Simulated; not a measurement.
Runs of the program on FePt (Tetraferroplatinum). It takes space group P4/mmm (No. 123, tetragonal). Conventional cell: a = 2.724 Å, b = 2.724 Å, c = 3.720 Å, α = 90.00°, β = 90.00°, γ = 90.00°. Around Pt (site symmetry 4/mmm) lie 8 Fe at 2.68 Å and 4 Pt at 2.72 Å. Fe (site symmetry 4/mmm) is surrounded by 8 Pt at 2.68 Å and 4 Fe at 2.72 Å.

| task | level | cell | pressure (GPa) | moment (μB) |
| --- | --- | --- | --- | --- |
| band structure | r2SCAN | as given | (b) | 3.60 |
| band structure | PBE | as given | (a) | 3.28 |
| band structure | LDA | as given | -12.7 | 3.22 |
| band structure | PBEsol | as given | -6.0 | 3.28 |
| single point | PBEsol | strain_z_fixed_volume = 0 | -6.0 | 3.28 |

Alike in all rows: potentials or basis all-electron LAPW, scalar-relativistic; spin collinear, ferromagnetic start; k mesh 10 × 10 × 7; cutoff (eV) 282; smearing fermi-dirac 0.05 eV; basis error allowed 0.001 eV/atom.

**Question.** Estimate the missing entries.

**Answer.** (a) 3.4; (b) 2.4.

Time and hardware: 5 timed runs behind this (inputs of 2 atoms) needed 54 s to 1.8 min of wall time each (median 58 s), on 2 threads of Arm Neoverse V1 or Intel Xeon at 2.5 GHz (Skylake/Cascade Lake). The hosts were shared, so the times are rough. The program was a development build.
